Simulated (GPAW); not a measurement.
Runs of GPAW 26.7.0 on InP. It takes space group P6_3mc (No. 186, hexagonal). The conventional cell has a = 4.168 Å, b = 4.168 Å, c = 6.840 Å, α = 90.00°, β = 90.00°, γ = 120.00°. In (site symmetry 3m) is surrounded by 4 P at 2.55 to 2.56 Å. Around P (site symmetry 3m) lie 4 In at 2.55 to 2.56 Å. Measurements of this composition are mostly on another form, of space group No. 216.

```tsv
task	level	potentials or basis	spin	cell	k mesh	smearing	band path	band points	spin axis theta (degrees)	spin axis phi (degrees)	soc after scf	gap on the mesh (eV)	pressure (GPa)	largest force (eV/Å)
single point	PBEsol	PAW data sets generated in the run's folder for this functional, pw	off	atoms moved at random, drawn with an rms of 0.15 Å	7 × 7 × 4	improved-tetrahedron-method	-	-	-	-	-	0.05	0.2	1.98
band structure	optPBE-vdW	GPAW PAW data sets (gpaw-data 1.2.1), pw	SOC, no magnetisation	as given	5 × 5 × 3	fermi-dirac 0.05 eV	GMKGALHA,LM,KH	100	0	0	second variation	0.63	-	0.02
single point	TB-mBJ	GPAW PAW data sets for LDA (gpaw-data 1.2.1), pw	off	as given	5 × 5 × 3	fermi-dirac 0.05 eV	-	-	-	-	-	(a)	-	-
band structure	LDA	the program's PAW data sets (release 1.2.1) made for this functional, pw	SOC, no magnetisation	as given	5 × 5 × 3	fermi-dirac 0.05 eV	GMKGALHA,LM,KH	60	54.7	45	second variation	(b)	-2.9	-
```

Alike in all rows: cutoff (eV) 600.

Problem. Fill in the values left out.

Solution. (a) 1.60; (b) 0.38.

Caveats: spin-orbit coupling is left out, which moves the levels of the heavy elements (some runs); spin-orbit coupling was added after a scalar SCF, so levels and gaps hold it while energy, forces, pressure and moments don't (some runs); this program's spin-orbit splittings come out too wide for heavy elements (some runs); the PAW data sets were made with another functional, which shifts forces and pressure a little (some runs); an odd mesh through Γ misses points on the zone boundary, where band edges often lie (some runs); forces of over 1 eV/Å show positions far from the minimum, so gaps and moduli don't describe the material at rest (some runs); a model potential gives levels but no total energy (some runs).

A k mesh can miss the band edges, and rows without SOC leave out spin-orbit coupling on In.

Wall-clock times with 4 atoms in the input: TB-mBJ single point, 1.9 min; LDA band structure, 2.2 min; optPBE-vdW band structure, 3.1 min; PBEsol single point, 3.2 min. They ran on one thread of AMD EPYC 7R43 (Zen 3) or Arm Neoverse V1. Each time covers all that its run computed. The hosts were shared, so the times are rough.
